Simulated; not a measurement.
# Ti on a Mo site in MoSe2, part 2 of 4

What does a Ti on a Mo site cost in MoSe2, and how do its neighbours move? It is set in a cell of 39 host atoms.

DFT PBE, scalar-relativistic, plane waves, PAW. Earlier steps stand in the parts before.

## Step 4: The log goes on: Ti on a Mo site (a), charge +0, atoms relaxed at the host's cell

Output, continued:

```text
Per-site moments (μB) at R_I (Å): [(0.25239932425968986, 1.0543206368238955), (0.14726122447077208, 1.0432872209662845), (0.15720444856719992, 1.043178534741493), (0.15720444856719964, 1.0431785347414924), (0.14726122447077278, 1.0432872209662862), (0.016987351537096795, 1.0476579901057113), (0.15720444856720006, 1.0431785347414921), (0.01698735153709661, 1.0476579901057101), (0.01698735153709671, 1.0476579901057106), (0.02346890037811878, 1.0481011735481836), (0.02346890037811859, 1.0481011735481849), (0.14726122447077258, 1.0432872209662867), (0.023468900378118746, 1.0481011735481836), (0.005251192165520632, 1.0488775479918324), (0.0022783042189516434, 1.0432872209662867), (0.0013221655588775067, 1.0481011735481849), (0.001322165558876967, 1.0481011735481836), (0.002278304218951514, 1.0432872209662845), (0.009632207596397224, 1.0503745188494993), (0.0013221655588773462, 1.0481011735481836), (0.009632207596397312, 1.0503745188494995), (0.009632207596397335, 1.0503745188494993), (-0.0003018966010729418, 1.043178534741493), (-0.0003018966010727631, 1.0431785347414924), (0.002278304218951449, 1.0432872209662862), (-0.00030189660107317003, 1.0431785347414921), (0.005374874438635002, 1.0488232304832044), (0.002282900394171523, 1.0434615029981873), (0.0012441534169607502, 1.0481861118281266), (0.001244153416961138, 1.0481861118281266), (0.002282900394171413, 1.0434615029981877), (0.00956668793716686, 1.0504106853511903), (0.0012441534169608008, 1.0481861118281266), (0.009566687937167395, 1.0504106853511899), (0.00956668793716695, 1.0504106853511905), (-0.0001171626539797582, 1.0434107704131732), (-0.00011716265397969173, 1.0434107704131743), (0.002282900394171671, 1.043461502998188), (-0.00011716265397948976, 1.0434107704131739)]
Free energy (F): -204194.833607 eV
Harris-Foulkes:  -204194.833607 eV  (|F-HF|=5.82e-8)
Internal energy: -204194.831372 eV  (E = F + TS)
E sigma→0 (E₀):  -204194.832490 eV
Entropy (-TS):   -0.002235 eV (-0.057 meV/atom)
Fermi energy:    9.322735 eV
--- Per-component energies (eV) ---
  E_band       = -12211.292743
  E_kinetic    = 8649.738752
  E_local      = -98729.789977  (includes V_loc(G=0)·N_el)
  E_nonlocal   = -13759.130444
  E_hartree    = 46634.447986
  E_xc         = -5014.129225
  E_vxc        = -5429.951938  (∫ρ·V_xc dr)
  E_paw        = -89159.862827  (= ΣΔE_a)
  E_vpaw       = 3788.953786  (= ΣTr[D̂ρ^β])
  E_aug_tail   = -0.014511  (compensation charges beyond the density's cutoff)
  E_ewald      = -52816.091127
  E_smearing   = -0.002235  (= −TS)
  E_closure    = -0.000000  (closes the sum)
  Σ components = -204194.833607   (vs F -204194.833607, Δ=0.00e0)
--- Forces (eV/Å), atoms counted from 1 ---
  atom   1  Ti     0.00000000    -0.00000000     0.00036031
  atom   2  Mo    -0.00051569     0.00650049     0.00010024
  atom   3  Mo    -0.00643863     0.01001588    -0.00028423
  atom   4  Mo    -0.00545469    -0.01058396    -0.00028423
  atom   5  Mo     0.00588743    -0.00280364     0.00010024
  atom   6  Mo     0.00304033    -0.00258020    -0.00001000
  atom   7  Mo     0.01189332     0.00056808    -0.00028423
  atom   8  Mo    -0.00375468    -0.00134290    -0.00001000
  atom   9  Mo     0.00071435     0.00392310    -0.00001000
  atom  10  Mo    -0.00896613     0.00820192     0.00008853
  atom  11  Mo    -0.00262001    -0.01186586     0.00008853
  atom  12  Mo    -0.00537174    -0.00369684     0.00010024
  atom  13  Mo     0.01158614     0.00366393     0.00008853
  atom  14  Se    -0.00000000    -0.00000000     0.00179092
  atom  15  Se     0.00532425     0.00063624     0.00327085
  atom  16  Se    -0.00227122     0.00046860     0.00007266
  atom  17  Se     0.00072979    -0.00220123     0.00007266
  atom  18  Se    -0.00211112    -0.00492905     0.00327085
  atom  19  Se    -0.00150815    -0.00250276     0.00004585
  atom  20  Se     0.00154142     0.00173263     0.00007266
  atom  21  Se    -0.00141338     0.00255747     0.00004585
  atom  22  Se     0.00292153    -0.00005471     0.00004585
  atom  23  Se    -0.00037835    -0.00341913     0.00074641
  atom  24  Se     0.00315023     0.00138190     0.00074641
  atom  25  Se    -0.00321313     0.00429281     0.00327085
  atom  26  Se    -0.00277187     0.00203723     0.00074641
  atom  27  Se     0.00000000    -0.00000000    -0.00139667
  atom  28  Se     0.00569141     0.00071623    -0.00314018
  atom  29  Se    -0.00241655     0.00049670     0.00000488
  atom  30  Se     0.00077812    -0.00234114     0.00000488
  atom  31  Se    -0.00222544    -0.00528702    -0.00314018
  atom  32  Se    -0.00147484    -0.00242893    -0.00029198
  atom  33  Se     0.00163843     0.00184444     0.00000488
  atom  34  Se    -0.00136609     0.00249171    -0.00029198
  atom  35  Se     0.00284093    -0.00006278    -0.00029198
  atom  36  Se    -0.00053744    -0.00349149    -0.00085457
  atom  37  Se     0.00329244     0.00128030    -0.00085457
  atom  38  Se    -0.00346598     0.00457080    -0.00314018
  atom  39  Se    -0.00275499     0.00221118    -0.00085457
  max |Σ_I F_I| component: 6.52e-9 eV/Å
--- Band table (eV) ---
  k-point 0 ↑: bands = ["-51.6679", "-51.6656", "-51.6656", "-51.6554", "-51.6554", "-51.6542", "-51.6138", "-51.6090", "-51.6069", "-51.6069", "-51.6012", "-51.6012", "-47.3172", "-38.1546", "-38.1546", "-38.1546", "-38.1542", "-38.1542", "-38.1541", "-38.1528", "-38.1528", "-38.1528", "-38.1524", "-38.1524", "-38.1524", "-38.1497", "-38.1497", "-38.1476", "-38.1476", "-38.1470", "-38.1460", "-38.1460", "-38.1454", "-38.1451", "-38.1451", "-38.1441", "-38.1441", "-38.1436", "-38.1429", "-38.1429", "-38.1420", "-38.1413", "-38.1413", "-38.1413", "-38.1408", "-38.1408", "-38.1408", "-38.1408", "-38.1405", "-38.1405", "-38.1404", "-38.1399", "-38.1399", "-38.1143", "-38.1143", "-38.1143", "-38.1133", "-38.1133", "-38.1133", "-38.1124", "-38.1124", "-38.1124", "-38.1114", "-38.1114", "-38.1114", "-38.1102", "-38.1102", "-38.1100", "-38.1100", "-38.1100", "-38.1089", "-38.1083", "-38.1083", "-38.1066", "-38.1066", "-38.1065", "-38.1059", "-38.1059", "-38.1059", "-38.1056", "-38.1056", "-38.1054", "-38.1053", "-38.1050", "-38.1050", "-38.1049", "-38.1049", "-38.1033", "-38.1033", "-38.1033", "-38.1029", "-38.1029", "-38.1029", "-38.0955", "-38.0954", "-38.0954", "-38.0927", "-38.0925", "-38.0925", "-38.0920", "-38.0919", "-38.0912", "-38.0912", "-38.0882", "-38.0877", "-38.0877", "-38.0876", "-38.0872", "-38.0872", "-38.0865", "-38.0855", "-38.0855", "-38.0854", "-37.8672", "-37.8672", "-37.8669", "-37.8669", "-37.8662", "-37.8659", "-37.8634", "-37.8631", "-37.8628", "-37.8628", "-37.8625", "-37.8625", "-37.8197", "-37.8197", "-37.8192", "-37.8192", "-37.8192", "-37.8187", "-37.8088", "-37.8085", "-37.8085", "-37.8085", "-37.8075", "-37.8075", "-37.7954", "-37.7953", "-37.7953", "-37.7941", "-37.7935", "-37.7935", "-25.8875", "-25.8875", "-25.8828", "-25.8447", "-25.8426", "-25.8426", "-25.8171", "-25.7933", "-25.7933", "-25.7785", "-25.7756", "-25.7641", "-25.7641", "-25.7535", "-25.7535", "-25.7510", "-25.7510", "-25.7450", "-25.7391", "-25.7263", "-25.7195", "-25.7133", "-25.7133", "-25.7123", "-25.7123", "-25.7019", "-25.7019", "-25.6895", "-25.6824", "-25.6823", "-25.6739", "-25.6554", "-25.6554", "-25.6383", "-25.6231", "-25.6231", "-23.6100", "-23.6100", "-23.5866", "-4.8901", "-4.0534", "-4.0512", "-4.0404", "-3.9727", "-3.9616", "-3.9075", "-3.8284", "-3.4777", "-3.4673", "-3.4577", "-3.3718", "-3.3628", "-3.2826", "-3.1506", "-3.1464", "-3.1408", "-3.1039", "-2.9942", "-2.9894", "-2.9883", "-2.9841", "-2.9819", "-2.9137", "-2.7270", "-2.7229", "3.8804", "3.9556", "3.9683", "3.9766", "4.0390", "4.0462", "4.1526", "4.4759", "4.4865", "4.4923", "4.5477", "4.5739", "4.5943", "4.6086", "4.6455", "4.6629", "4.7770", "4.7923", "4.8395", "5.4686", "5.4746", "5.4785", "5.4948", "5.5252", "5.5256", "5.5551", "5.5584", "5.5720", "5.6952", "5.7041", "5.7305", "5.7360", "5.7492", "5.7661", "5.8743", "5.8936", "5.9015", "6.2530", "6.3144", "6.3196", "6.3709", "6.4029", "6.4133", "6.7157", "6.7490", "6.7702", "6.7843", "7.0251", "7.0291", "7.0852", "7.0936", "7.1214", "7.1349", "7.1370", "7.1697", "7.1800", "7.2236", "7.3347", "7.3451", "7.3657", "7.4132", "7.4632", "7.6259", "7.6772", "7.7039", "7.7911", "7.7920", "7.8430", "7.8849", "7.8866", "7.9558", "7.9595", "7.9727", "8.1080", "8.1343", "8.1980", "8.3500", "8.3626", "8.3904", "8.4158", "8.4300", "8.5210", "8.5437", "8.6369", "8.8700", "8.9070", "8.9309", "8.9644", "9.1153", "9.1308", "9.2449", "10.7788", "10.7931", "10.8201", "10.9326", "11.0395", "11.0505", "11.0924", "11.1081", "11.1087", "11.1418", "11.2147", "11.3067", "11.3466", "11.3637", "11.3711", "11.4798", "11.5029", "11.5093", "11.6157", "11.6332", "11.6342", "11.6579", "11.6759", "11.6786", "11.7268", "11.7961", "11.8159", "11.9002", "11.9155", "11.9448", "12.1086", "12.1112", "12.2851", "12.2964", "12.3057", "12.3326", "12.3339", "12.3585", "12.4271", "12.4407", "12.9535", "12.9590", "12.9621", "13.0171", "13.0315", "13.0396", "13.0622", "13.0740", "13.1325", "13.1808", "13.2133", "13.2648", "14.7109", "14.8907", "14.9011", "14.9600", "15.3449", "15.3611", "15.4166", "15.9636"]
[... 3 lines left out ...]
--- Relaxed structure (4 steps of the walk, 3 accepted, 0 SCFs on fresh bases) ---
  F+E_penalty+E_count = -204194.83360739 eV   max|allowed force component| = 1.189e-2 eV/Å
  atoms:
    - { symbol: Ti, position: [0.8975608274727662, 0.7437146736266123, 0.35909928901122773] }
    - { symbol: Mo, position: [0.6621531051007212, 0.6675823075690495, 0.6706402436306094] }
    - { symbol: Mo, position: [0.13056879667468135, 0.8224873795986092, 0.04725635857642502] }
    - { symbol: Mo, position: [0.5857178970379636, 0.9767226428285276, 0.4378719949832246] }
    - { symbol: Mo, position: [0.8214284614152033, 0.05525562824599389, 0.12369156663918274] }
    - { symbol: Mo, position: [0.2820384894622987, 0.2050654106678639, 0.5131450571282445] }
    - { symbol: Mo, position: [0.976333533444763, 0.43187174319180965, 0.592107258213143] }
    - { symbol: Mo, position: [0.358911564514018, 0.8977604417436293, 0.7435769510007604] }
    - { symbol: Mo, position: [0.05160659558978309, 0.12819233561614485, 0.8204500260524792] }
    - { symbol: Mo, position: [0.5140720605601958, 0.2813580387971144, 0.20498031557234062] }
    - { symbol: Mo, position: [0.7434418540338792, 0.36022590671404187, 0.8967426541817297] }
    - { symbol: Mo, position: [0.20910178209214775, 0.5083069512545672, 0.2829669229536649] }
    - { symbol: Mo, position: [0.4352041926432684, 0.5895957001877252, 0.9756105220986573] }
    - { symbol: Se, position: [0.6385096682027571, 0.48466351435660326, 0.10004812974121863] }
    - { symbol: Se, position: [0.4102389301100989, 0.4056869806486439, 0.4082231777617694] }
    - { symbol: Se, position: [0.8687963332635995, 0.5626166519256474, 0.7910157284388393] }
    - { symbol: Se, position: [0.32947726690037765, 0.7149501794174454, 0.17800126731026256] }
    - { symbol: Se, position: [0.5595331344947978, 0.792838562377154, 0.8717773916485602] }
    - { symbol: Se, position: [0.023308104425989462, 0.9475137582838675, 0.25053284358838424] }
    - { symbol: Se, position: [0.7164628057718011, 0.17563111305422388, 0.33033479480206085] }
    - { symbol: Se, position: [0.10135991213002138, 0.6351482282037688, 0.48484656596445097] }
    - { symbol: Se, position: [0.7889943820499229, 0.8694619505798357, 0.5628983736684832] }
    - { symbol: Se, position: [0.2548801257151445, 0.0243008252143444, 0.9449787186289273] }
    - { symbol: Se, position: [0.4834402570904658, 0.10103397186899055, 0.6396854405989598] }
    - { symbol: Se, position: [0.9466847162233079, 0.2563927762639451, 0.021071596033259365] }
    - { symbol: Se, position: [0.17814697906049826, 0.329594103244312, 0.716418587253606] }
    - { symbol: Se, position: [0.48997798540441295, 0.33613183155825904, 0.9515164469428745] }
    - { symbol: Se, position: [0.26106394975204583, 0.25648961796859876, 0.25896115970618205] }
    - { symbol: Se, position: [0.7207356272332495, 0.41455807098325725, 0.6430057115102839] }
    - { symbol: Se, position: [0.1814672499718223, 0.5668894733870958, 0.029942686367872673] }
    - { symbol: Se, position: [0.41033577181475267, 0.6435765443215669, 0.7226024112905074] }
    - { symbol: Se, position: [0.8759341313150159, 0.8001923551124605, 0.10321402707265154] }
    - { symbol: Se, position: [0.568404224829411, 0.027621096125668432, 0.1822740887717112] }
    - { symbol: Se, position: [0.9540385089586142, 0.4878294116880362, 0.33747259285347747] }
    - { symbol: Se, position: [0.6416755655341899, 0.7220879774688622, 0.41557697049707587] }
    - { symbol: Se, position: [0.10559761103359133, 0.8750226294459669, 0.7957155787510459] }
    - { symbol: Se, position: [0.3341771172125845, 0.9517514571874375, 0.4904072448305822] }
    - { symbol: Se, position: [0.7974226981677205, 0.10721779590589198, 0.8718742333532141] }
    - { symbol: Se, position: [0.02886878329212078, 0.1803309633664306, 0.5671360725720529] }
--- Löwdin populations: 39 sites ---
  site symbol       q [e]    m [muB]
     0     Ti     11.3975     0.3733
     1     Mo     13.7283     0.2087
     2     Mo     13.7267     0.2224
     3     Mo     13.7267     0.2224
     4     Mo     13.7283     0.2087
     5     Mo     13.7476     0.0232
     6     Mo     13.7267     0.2224
     7     Mo     13.7476     0.0232
     8     Mo     13.7476     0.0232
     9     Mo     13.7455     0.0333
    10     Mo     13.7455     0.0333
    11     Mo     13.7283     0.2087
    12     Mo     13.7455     0.0333
    13     Se     16.0406     0.0082
    14     Se     16.0357     0.0055
    15     Se     16.0410    -0.0018
    16     Se     16.0410    -0.0018
    17     Se     16.0357     0.0055
    18     Se     16.1314     0.0135
    19     Se     16.0410    -0.0018
    20     Se     16.1314     0.0135
    21     Se     16.1314     0.0135
    22     Se     16.0354     0.0016
    23     Se     16.0354     0.0016
    24     Se     16.0357     0.0055
    25     Se     16.0354     0.0016
    26     Se     16.0449     0.0085
    27     Se     16.0362     0.0054
    28     Se     16.0432    -0.0017
    29     Se     16.0432    -0.0017
    30     Se     16.0362     0.0054
    31     Se     16.1318     0.0135
    32     Se     16.0432    -0.0017
    33     Se     16.1318     0.0135
    34     Se     16.1318     0.0135
    35     Se     16.0329     0.0018
    36     Se     16.0329     0.0018
    37     Se     16.0362     0.0054
    38     Se     16.0329     0.0018
  spilling = 0.003709 (of n_electrons = 596.000000)
```

Wall time 12 min (4 threads of Arm Neoverse V2, shared host); peak memory 5.9 GiB.

Relaxation path:

```tsv
step	energy from step 1 (eV/cell)	largest force component (eV/Å)
1	0.0000	0.3971
2x	0.1874	0.5456
3	-0.0654	0.0395
4	-0.0662	0.0119
```

Step 1 is the start. 1 step was tried and not accepted (2; marked x where the table lists them).

The largest move, 0.05 Å, is shared by several atoms, Mo12 among them.

Total moment 2.00 μB. The largest moments inside atomic spheres (μB): Ti1 (0.25), Mo7 (0.16), Mo3 (0.16), Mo4 (0.16), Mo5 (0.15), Mo12 (0.15).

For the maps the cell is shifted so that the defect's site lies at its middle.

Density in a lattice plane of the grid's cell (edges 10.20 and 10.20 Å, at 0.508 of the third edge), which holds Ti.

Ten even steps from ' ' (0.00 e/Å³) to '@' (27.37 e/Å³):
```
                                                
                                                
                                                
                                                
                                                
                                                
                                                
          ....                                  
          ==@@..      ....                      
            ::..      ::--::                    
                        ....                    
                                                
                                            ::..
                                            ++==
                        ..                      
                                                
                                                
                                                
        ..                                      
        ....                                    
```
Columns run along the first of these edges and rows up along the second, over one cell in 24 and 20 even steps from the bottom left corner. Atoms in the plane (fractional): Ti at (0.51, 0.50).

ELF in the same plane.

Ten even steps from '0' (0.00) to '9' (0.89):
```
323578861001000378742134
742245542111100057741257
875223322210000003410268
876326752442000000000157
553213543565200121000013
010133212576411477510000
001477742345323789850000
002786676211114888872000
003895268426751677751000
001799679636054144310000
300279887514674011002577
950014542133221121126899
994000000378863232257779
996000002788887321137735
873000003899788413424877
741000001799988514652477
223555200179986322332233
137888840003541112211342
247878871000000023211233
336766872000000255531123
```
Columns run along the first of these edges and rows up along the second, over one cell in 24 and 20 even steps from the bottom left corner. Atoms in the plane (fractional): Ti at (0.51, 0.50).

Both are smooth fields of the valence electrons: close to the nuclei they are not physical.

Spin density (up less down) in a lattice plane of the grid's cell (edges 10.20 and 10.20 Å, at 0.508 of the third edge), which holds Ti.

Ten even steps from ' ' (0.00 e/Å³) to '@' (0.21 e/Å³):
```
                                                
                                                
                                                
            ....                                
            ..                                  
                                                
                                                
                                                
                    ..==--::..                  
                      ==@@**..                  
                    ..--==++::                  
                      ..    ..                  
                                                
                                ..::..          
                                  ::::          
                                                
                                    ..          
                                                
                                                
                                                
```
Columns run along the first of these edges and rows up along the second, over one cell in 24 and 20 even steps from the bottom left corner. Atoms in the plane (fractional): Ti at (0.51, 0.50).

Maxima of ELF outside the ion cores: 0.90 beside Se, off the lines to its neighbours, 1.0 Å from Se; 0.82 on the Se–Ti line, 0.9 Å from Se; 0.79 on the Se–Mo line, 0.9 Å from Se.

(Continued in part 3 of 4.)
